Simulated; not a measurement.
# How FeNi stores the work of compression

Theory: DFT PBE, scalar-relativistic, plane waves, PAW. Settings: 420 eV cutoff, 16×16×12 k-mesh, Gaussian smearing of 0.10 eV, collinear spin.

The relaxed crystal:

```xyz
2
Lattice="2.5141 0.0000 0.0000 0.0000 2.5141 0.0000 0.0000 0.0000 3.5801" Properties=species:S:1:pos:R:3 pbc="T T T"
Fe    0.0000    0.0000    0.0000
Ni    1.2570    1.2570    1.7901
```

Cell and atoms were relaxed at each target pressure within the start's symmetry (P4/mmm), at zero temperature; other phases can be more stable under pressure. H = E + PV with P the target; E is the free energy at the smearing used, whose derivative the pressure is, per atom and counted from zero pressure.

```csv
P (GPa),V (Å³/atom),E − E0 (meV),H − H0 (meV)
0,11.314,0.0,0.0
1,11.255,0.2,70.4
4,11.087,2.8,279.6
12,10.682,22.8,822.8
25,10.161,81.7,1667.1
```

**Question.** Thermodynamics gives dH/dP = V along a relaxed path. Integrate V over P by the trapezoid rule and compare with the computed enthalpies.

**Answer.** With 1 eV/Å³ = 160.22 GPa, each step adds the mean volume times ΔP / 160.22:
| P (GPa) | ∫V dP (meV) | H − H0 (meV) | difference (meV) |
| --- | --- | --- | --- |
| 1 | 70.4 | 70.4 | 0.0 |
| 4 | 279.6 | 279.6 | 0.0 |
| 12 | 823.1 | 822.8 | 0.3 |
| 25 | 1668.7 | 1667.1 | 1.5 |

V(P) curves upward, so the trapezoid rule runs high; integrating a smooth curve through the same points puts that excess at about 1.5 meV at 25 GPa, against the 1.5 meV found.

**Question.** At 25 GPa, how much of the enthalpy change is stored energy and how much is the PV term?

**Answer.** E rises by 82 meV/atom and PV is 25 × 10.161 / 160.22 = 1585 meV/atom, so PV makes 95 % of ΔH. So between rival structures at high pressure a small difference in volume can outweigh the difference in energy: 1 % of this volume is worth 15.9 meV/atom at this pressure.

**Question.** What bulk modulus do the lowest pressures give, and how is the compression shared among the axes?

**Answer.** From the pressures that the runs reached, -1.00 GPa (11.375 Å³) and 1.00 GPa (11.255 Å³), B = −ΔP/Δln V = 2.00 / 0.0105 = 189 GPa, a mean over that range. The linear compressibilities −Δln(length)/ΔP are 1.86 along a, 1.86 along b, 1.57 along c (in TPa⁻¹). With fixed angles they add up to 1/B: 5.28 against 5.28. Softest: a and b, at 35 % of the volume change per axis.

Time and hardware: 6 of the runs behind this (inputs of 2 atoms) needed 92 s to 2.9 min of wall time each (median 2.3 min), on one thread (processor not recorded). Of these: PBE cell relaxation, 2.9 min. The program was a development build.
